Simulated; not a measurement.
Geometry optimisation: input, command and trajectory.

```yaml
crystal:
  lattice:
    - [-1.4693764922, 1.7981333932, 4.4251056973]
    - [1.4693764922, -1.7981333932, 4.4251056973]
    - [1.4693764922, 1.7981333932, -4.4251056973]
  atoms:
    - { symbol: Li, position: [0.3025304489, 0.3025304489, 0.0] }
    - { symbol: Li, position: [0.6974695511, 0.6974695511, 0.0] }
    - { symbol: Pd, position: [0.0, 0.0, 0.0] }
    - { symbol: O, position: [0.1535949381, 0.6535949381, 0.5] }
    - { symbol: O, position: [0.8464050619, 0.3464050619, 0.5] }
basis:
  ecutwfc: 420
kpoints:
  mp_grid: { grid: [12, 12, 12] }
hamiltonian:
  xc: pbe
scf:
  occupations: { method: gaussian, width: 0.02 }
output:
  forces: true
  stress: true
  eigenvalues: true
relax:
  adjacent_minimum: "off"
  f_tol: 0.01
  max_steps: 30
  cell: { stress_tol: 0.1, fix: [volume] }
```

```bash
dft run input.yaml --threads 1 --pin off --max-ram 2560MiB --backend cpu --events-out ev --progress --plain --runs-dir out
```

Theory: DFT PBE, scalar-relativistic, plane waves, PAW.

The volume is held at 0.88 times that of the relaxed cell.

Of 4 frames 3 are shown, positions in Å and forces in eV/Å; the SCF threshold varies from step to step. Steps run on the plane waves of an earlier cell, with a Pulay correction in the pressure. The basis is chosen afresh for the last frame, the zero of the energies, and at times for earlier ones too; energy and pressure step there, also at an unchanged geometry.

```xyz
5
Lattice="-1.4694 1.7981 4.4251 1.4694 -1.7981 4.4251 1.4694 1.7981 -4.4251" Properties=species:S:1:pos:R:3:forces:R:3 pbc="T T T" step=1 free_energy_over_end_meV_per_atom=0.95 pressure_GPa=16.11
Li    0.0000    0.0000    2.6775    0.0000    0.0000    0.0266
Li    0.0000    0.0000    6.1728    0.0000    0.0000   -0.0266
Pd    0.0000    0.0000    0.0000    0.0000    0.0000    0.0000
O     1.4694    0.0000    1.3593    0.0000    0.0000    0.2778
O     0.0000    1.7981    3.0658    0.0000    0.0000   -0.2778
5
Lattice="-1.4740 1.7958 4.4168 1.4740 -1.7958 4.4168 1.4740 1.7958 -4.4168" Properties=species:S:1:pos:R:3:forces:R:3 pbc="T T T" step=2 free_energy_over_end_meV_per_atom=0.14 pressure_GPa=15.49
Li    0.0000    0.0000    2.6742    0.0000    0.0000    0.0188
Li    0.0000    0.0000    6.1593    0.0000    0.0000   -0.0188
Pd    0.0000    0.0000    0.0000    0.0000    0.0000    0.0000
O     1.4740    0.0000    1.3638    0.0000    0.0000    0.1043
O     0.0000    1.7958    3.0530    0.0000    0.0000   -0.1043
5
Lattice="-1.4764 1.7942 4.4136 1.4764 -1.7942 4.4136 1.4764 1.7942 -4.4136" Properties=species:S:1:pos:R:3:forces:R:3 pbc="T T T" step=4 free_energy_over_end_meV_per_atom=0.00 pressure_GPa=15.12
Li    0.0000    0.0000    2.6743    0.0000    0.0000    0.0098
Li    0.0000    0.0000    6.1530    0.0000    0.0000   -0.0098
Pd    0.0000    0.0000    0.0000    0.0000    0.0000    0.0000
O     1.4764    0.0000    1.3671    0.0000    0.0000   -0.0004
O     0.0000    1.7942    3.0466    0.0000    0.0000    0.0004
```

The PBE fixed-volume relaxation behind this (5 atoms in its input) took 56 s of wall time on one thread (processor not recorded). The program was a development build.
